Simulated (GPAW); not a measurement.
Runs of GPAW 26.7.0 on Te2Pd (Merenskyite). Symmetry: P-3m1, No. 164, trigonal system. Conventional cell: a = 4.037 Å, b = 4.037 Å, c = 5.126 Å, α = 90.00°, β = 90.00°, γ = 120.00°. Around Te (site symmetry 3m) lie 3 Pd at 2.66 Å. Around Pd (site symmetry -3m) lie 6 Te at 2.66 Å. 

```tsv
task	level	potentials or basis	spin	k mesh	cutoff (eV)	maxiter	hybrids on these orbitals	band path	band points	spin axis theta (degrees)	other keys	mesh quality	gap on the mesh (eV)	pressure (GPa)	largest force (eV/Å)
single point	PBE	GPAW PAW data sets (gpaw-data 1.2.1), pw	off	6 × 6 × 4	1200	75	-	-	-	-	several, not listed	not flagged	none	6.2	0.91
one-shot levels on a semilocal density	PBE	GPAW PAW data sets (gpaw-data 1.2.1), pw	off	5 × 5 × 3	500	150	["HSE06", "EXX", "YS-PBE0"]	-	-	-	-	coarse	none	6.1	0.77
band structure	LDA	the program's PAW data sets (release 1.2.1) made for this functional, pw	SOC, no magnetisation	6 × 6 × 4	600	150	-	GMKGALHA,LM,KH	80	0	-	not flagged	-	(a)	0.51
band structure	PBE	PAW data sets generated in the run's folder for this functional, pw	off	6 × 6 × 4	600	150	-	GMKGALHA,LM,KH	80	-	-	not flagged	-	6.2	0.91
```

Alike in all rows: cell as given; smearing fermi-dirac 0.05 eV.

**Question.** Estimate the missing entries.

**Answer.** (a) -0.5.

Caveats: some runs use coarse meshes; the cell's inner coordinates are idealised or old, which leaves forces on the atoms; the cutoff is short for stress and forces, so pressures can be off by a GPa or more (some runs); one-shot exact exchange on a metal's smeared states is rough (some runs); spin-orbit coupling was added after a scalar SCF, so levels and gaps hold it while energy, forces, pressure and moments don't (some runs); this program's spin-orbit splittings come out too wide for heavy elements (some runs); spin-orbit coupling is left out, which moves the levels of the heavy elements (some runs).

A k mesh can miss the band edges, and rows without SOC leave out spin-orbit coupling on Pd, Te.

A gap of «none» marks a metal or a gap under the smearing width.

Time and hardware: 4 timed runs behind this (inputs of 3 atoms) took 48 s to 12 min of wall time each, on one thread of Intel Xeon 6975P-C (Granite Rapids). For example: PBE single point, 48 s; PBE band structure, 64 s; LDA band structure, 82 s. This isn't a like-for-like benchmark. The hosts were shared, so the times are rough.
